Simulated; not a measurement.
Input, command and steps of a relaxation.

```yaml
crystal:
  lattice:
    - [2.34435, 1.3535111036, 5.1243333333]
    - [-2.34435, 1.3535111036, 5.1243333333]
    - [0.0, -2.7070222071, 5.1243333333]
  atoms:
    - { symbol: Fe, position: [0.0, 0.0, 0.0], spin: 3.76 }
    - { symbol: Fe, position: [0.5, 0.5, 0.5], spin: 3.76 }
    - { symbol: C, position: [0.25, 0.25, 0.25] }
    - { symbol: C, position: [0.75, 0.75, 0.75] }
    - { symbol: O, position: [0.5243, 0.9757, 0.25] }
    - { symbol: O, position: [0.25, 0.5243, 0.9757] }
    - { symbol: O, position: [0.9757, 0.25, 0.5243] }
    - { symbol: O, position: [0.4757, 0.0243, 0.75] }
    - { symbol: O, position: [0.75, 0.4757, 0.0243] }
    - { symbol: O, position: [0.0243, 0.75, 0.4757] }
basis:
  ecutwfc: 420
kpoints:
  mp_grid: { grid: [12, 12, 12] }
hamiltonian:
  xc: pbe
scf:
  occupations: { method: gaussian, width: 0.1 }
output:
  forces: true
  stress: true
  eigenvalues: true
  populations: true
magnetization:
  spin_polarized: true
relax:
  adjacent_minimum: "off"
  f_tol: 0.01
  max_steps: 40
```

```bash
dft run input.yaml --threads 2 --pin off --max-ram 5120MiB --backend cpu --events-out ev --progress --plain --runs-dir out
```

The calculation used an electronic-structure code, DFT PBE, scalar-relativistic, plane waves, PAW.

Of 4 frames 3 are shown, positions in Å and forces in eV/Å; the SCF threshold varies from step to step.

```xyz
10
Lattice="2.3443 1.3535 5.1243 -2.3443 1.3535 5.1243 0.0000 -2.7070 5.1243" Properties=species:S:1:pos:R:3:forces:R:3 pbc="T T T" step=1 free_energy_over_end_meV_per_atom=1.32
Fe    0.0000    0.0000    0.0000    0.0000    0.0000    0.0000
Fe    0.0000    0.0000    7.6865    0.0000    0.0000    0.0000
C     0.0000    0.0000    3.8432    0.0000    0.0000    0.0000
C     0.0000    0.0000   11.5297    0.0000    0.0000    0.0000
O    -1.0582    1.3535    8.9676    0.5395    0.0000    0.0000
O    -0.6431   -1.5932    8.9676   -0.2698    0.4672    0.0000
O     1.7013    0.2397    8.9676   -0.2698   -0.4672    0.0000
O     1.0582   -1.3535    6.4054   -0.5395    0.0000    0.0000
O     0.6431    1.5932    6.4054    0.2698   -0.4672    0.0000
O    -1.7013   -0.2397    6.4054    0.2698    0.4672    0.0000
10
Lattice="2.3443 1.3535 5.1243 -2.3443 1.3535 5.1243 0.0000 -2.7070 5.1243" Properties=species:S:1:pos:R:3:forces:R:3 pbc="T T T" step=2 free_energy_over_end_meV_per_atom=0.16
Fe    0.0000    0.0000    0.0000    0.0000    0.0000    0.0000
Fe    0.0000    0.0000    7.6865    0.0000    0.0000    0.0000
C     0.0000    0.0000    3.8432    0.0000    0.0000    0.0000
C     0.0000    0.0000   11.5297    0.0000    0.0000    0.0000
O    -1.0529    1.3535    8.9676    0.1854    0.0000    0.0000
O    -0.6457   -1.5886    8.9676   -0.0927    0.1606    0.0000
O     1.6986    0.2351    8.9676   -0.0927   -0.1606    0.0000
O     1.0529   -1.3535    6.4054   -0.1854    0.0000    0.0000
O     0.6457    1.5886    6.4054    0.0927   -0.1606    0.0000
O    -1.6986   -0.2351    6.4054    0.0927    0.1606    0.0000
10
Lattice="2.3443 1.3535 5.1243 -2.3443 1.3535 5.1243 0.0000 -2.7070 5.1243" Properties=species:S:1:pos:R:3:forces:R:3 pbc="T T T" step=4 free_energy_over_end_meV_per_atom=0.00
Fe    0.0000    0.0000    0.0000    0.0000    0.0000    0.0000
Fe    0.0000    0.0000    7.6865    0.0000    0.0000    0.0000
C     0.0000    0.0000    3.8432    0.0000    0.0000    0.0000
C     0.0000    0.0000   11.5297    0.0000    0.0000    0.0000
O    -1.0501    1.3535    8.9676    0.0046    0.0000    0.0000
O    -0.6471   -1.5862    8.9676   -0.0023    0.0040    0.0000
O     1.6972    0.2327    8.9676   -0.0023   -0.0040    0.0000
O     1.0501   -1.3535    6.4054   -0.0046    0.0000    0.0000
O     0.6471    1.5862    6.4054    0.0023   -0.0040    0.0000
O    -1.6972   -0.2327    6.4054    0.0023    0.0040    0.0000
```

It took 4.3 min on 2 threads of Arm Neoverse V1, on a shared host, peak memory 1.4 GiB.

Moments started parallel, and an antiferromagnetic order may lie lower.